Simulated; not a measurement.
# Cu3Pd (P1) in the unnamed code: convergence with xc grid

Aim: find how far xc grid must go before the results for Cu3Pd settle, at PBEsol. This setting moves, with any that are tied to it; all else stays.

All numbers are computed with the unnamed code; they aren't measurements. Logs are shortened: lines on timing, memory, paths and dates and some standing lists are left out, and cuts for length are marked.

## (1) The cell of the first run

The typed cell holds 4 atoms: a = 3.690 Å, b = 3.690 Å, c = 3.690 Å, α = 90.00°, β = 90.00°, γ = 90.00°.

The cell isn't the ideal one: atoms moved at random, drawn with an rms of 0.05 Å.

## (2) With xc grid 1

Contents of input.yaml:

```yaml
crystal:
  lattice:
    - [3.69, 0.0, 0.0]
    - [0.0, 3.69, 0.0]
    - [0.0, 0.0, 3.69]
  atoms:
    - { symbol: Pd, position: [-0.003985, 0.008055, 0.001563] }
    - { symbol: Cu, position: [0.500649, 0.503914, 0.00011] }
    - { symbol: Cu, position: [0.488241, -0.003155, 0.494791] }
    - { symbol: Cu, position: [-0.00599, 0.480199, 0.496754] }
hamiltonian:
  xc: pbesol
  pseudopotentials: { kind: paw, source: jth, xc_functional: pbe }
kpoints:
  mp_grid: { grid: [5, 5, 5] }
scf:
  occupations: { method: cold, width: 0.05 }
output:
  forces: true
  stress: true
  eigenvalues: true
basis:
  xc_grid: 1
```

Potentials or basis: JTH PAW.

Started as:

```
dft run input.yaml --threads 2 --pin off --max-ram 5632MiB --backend cpu --events-out ev --progress --plain --runs-dir out
```

The program printed:

```text
Warning: the checks of this Pd dataset prove no rule for summing its radial tables, as where they were carried onto another mesh than they were made on, and Gregory's rule is taken, under which a leading mesh point left out moves its sums only by what lay on the interval it spanned. That does not make them correct, and they differ from Quantum ESPRESSO's on this file; a re-export a fraction of a mesh step off can move them. hamiltonian.pseudopotentials.radial_quadrature: simpson_from_first_knot sums it by `pw.x`'s rule; on a PAW file no value gives `pw.x`'s numbers. What more to know: hamiltonian.pseudopotentials.radial_quadrature, in the input reference
Warning: the checks of this Cu dataset prove no rule for summing its radial tables, as where they were carried onto another mesh than they were made on, and Gregory's rule is taken, under which a leading mesh point left out moves its sums only by what lay on the interval it spanned. That does not make them correct, and they differ from Quantum ESPRESSO's on this file; a re-export a fraction of a mesh step off can move them. hamiltonian.pseudopotentials.radial_quadrature: simpson_from_first_knot sums it by `pw.x`'s rule; on a PAW file no value gives `pw.x`'s numbers. What more to know: hamiltonian.pseudopotentials.radial_quadrature, in the input reference
[... 74 lines left out ...]
  k-point 1: bands = ["-91.1182", "-91.1096", "-91.1079", "-63.3961", "-48.6821", "-48.6789", "-48.6778", "-48.6238", "-48.6218", "-48.6204", "-48.6177", "-48.6153", "-48.6131", "-29.1572", "-29.1517", "-29.1494", "12.5482", "15.7636", "15.8352", "16.4972", "16.5191", "16.5251", "16.6284", "17.9283", "18.2105", "18.2281", "18.8427", "19.0095", "19.0481", "19.0532", "19.3469", "19.5823", "19.6230", "19.7907", "19.8023", "19.8545", "20.3509", "20.9396", "24.0414", "24.0472", "28.9168", "29.0588", "31.7261", "31.9005", "31.9462"]
  k-point 2: bands = ["-91.1162", "-91.1114", "-91.1080", "-63.3960", "-48.6784", "-48.6746", "-48.6687", "-48.6287", "-48.6261", "-48.6231", "-48.6200", "-48.6171", "-48.6147", "-29.1615", "-29.1518", "-29.1494", "13.8799", "15.4288", "16.2733", "16.8172", "16.9469", "16.9844", "17.0742", "17.5739", "18.0027", "18.0243", "18.5364", "18.5568", "18.5841", "18.7540", "18.9413", "19.1288", "19.1629", "19.1990", "19.4517", "19.5960", "19.6214", "20.3388", "26.3941", "26.4132", "28.6739", "29.0529", "29.2338", "29.4907", "31.0824"]
  k-point 62: bands = ["-91.1146", "-91.1122", "-91.1088", "-63.3959", "-48.6933", "-48.6643", "-48.6551", "-48.6404", "-48.6374", "-48.6282", "-48.6127", "-48.6117", "-48.6089", "-29.1570", "-29.1561", "-29.1532", "14.5912", "15.8736", "16.4388", "16.8640", "16.9821", "17.2030", "17.4187", "17.5583", "17.8587", "18.0391", "18.0829", "18.2319", "18.3780", "18.6656", "18.7769", "18.8405", "19.2702", "19.3717", "19.4954", "19.7521", "19.8943", "20.4585", "24.0749", "24.3573", "26.7585", "26.9483", "30.9824", "32.7288", "33.0476"]
```

Wall time 29 s (2 threads of Arm Neoverse V2, shared host); peak memory 0.76 GiB.

Results:

| Quantity | Value |
| --- | --- |
| Free energy | -26665.0969 eV |
| Pressure | -4.2 GPa |
| Largest force | 0.651 eV/Å |
| Band gap on the k mesh | none (metal or under the smearing width) |

## (3) With xc grid 2

input.yaml: that of step 2 with these lines changed.

```diff
@@ -22,2 +22,2 @@
 basis:
-  xc_grid: 1
+  xc_grid: 2
```

Potentials or basis: JTH PAW.

Started as:

```
dft run input.yaml --threads 2 --pin off --max-ram 5632MiB --backend cpu --events-out ev --progress --plain --runs-dir out
```

It took 29 s on 2 threads of Arm Neoverse V2, shared host; peak memory 0.78 GiB.

Results:

* Free energy: -26665.0969 eV
* Pressure: -4.2 GPa
* Largest force: 0.651 eV/Å
* Band gap on the k mesh: none (metal or under the smearing width)

## (4) With xc grid 3

input.yaml: that of step 3 with these lines changed.

```diff
@@ -22,2 +22,2 @@
 basis:
-  xc_grid: 2
+  xc_grid: 3
```

Started as:

```
dft run input.yaml --threads 2 --pin off --max-ram 5632MiB --backend cpu --events-out ev --progress --plain --runs-dir out
```

Wall time 29 s (2 threads of Arm Neoverse V2, shared host); peak memory 0.83 GiB.

It converged, with:

| Quantity | Value |
| --- | --- |
| Free energy | -26665.0969 eV |
| Pressure | -4.2 GPa |
| Largest force | 0.651 eV/Å |
| Band gap on the k mesh | none (metal or under the smearing width) |

## (5) With xc grid 4

input.yaml: that of step 4 with these lines changed.

```diff
@@ -22,2 +22,2 @@
 basis:
-  xc_grid: 3
+  xc_grid: 4
```

Started as:

```
dft run input.yaml --threads 2 --pin off --max-ram 5632MiB --backend cpu --events-out ev --progress --plain --runs-dir out
```

It took 30 s on 2 threads of Arm Neoverse V2, shared host; peak memory 0.94 GiB.

It converged, with:

```
Free energy            : -26665.0969 eV
Pressure               : -4.2 GPa
Largest force          : 0.651 eV/Å
Band gap on the k mesh : none (metal or under the smearing width)
```

## (6) With xc grid 5

input.yaml: that of step 5 with these lines changed.

```diff
@@ -22,2 +22,2 @@
 basis:
-  xc_grid: 4
+  xc_grid: 5
```

Potentials or basis: JTH PAW.

Started as:

```
dft run input.yaml --threads 2 --pin off --max-ram 5632MiB --backend cpu --events-out ev --progress --plain --runs-dir out
```

Wall time 31 s (2 threads of Arm Neoverse V2, shared host); peak memory 1.1 GiB.

The run converged. Its results:

```yaml
Free_energy: -26665.0969 eV
Pressure: -4.2 GPa
Largest_force: 0.651 eV/Å
Band_gap_on_the_k_mesh: none (metal or under the smearing width)
```

## (7) The series at a glance

| xc grid | energy less the tightest run, at zero smearing (meV/atom) | SCF cycles | CPU time (s) | peak memory (GiB) |
| --- | --- | --- | --- | --- |
| 1 | -0.01 | 9 | 57 | 0.76 |
| 2 | 0.00 | 9 | 58 | 0.78 |
| 3 | 0.00 | 9 | 58 | 0.83 |
| 4 | 0.00 | 9 | 60 | 0.94 |
| 5 | 0.00 | 9 | 62 | 1.1 |

Against the tightest run, the energy stays within 1 meV/atom from 1 on. The tightest run that finished is the yardstick and may itself not be fully converged.
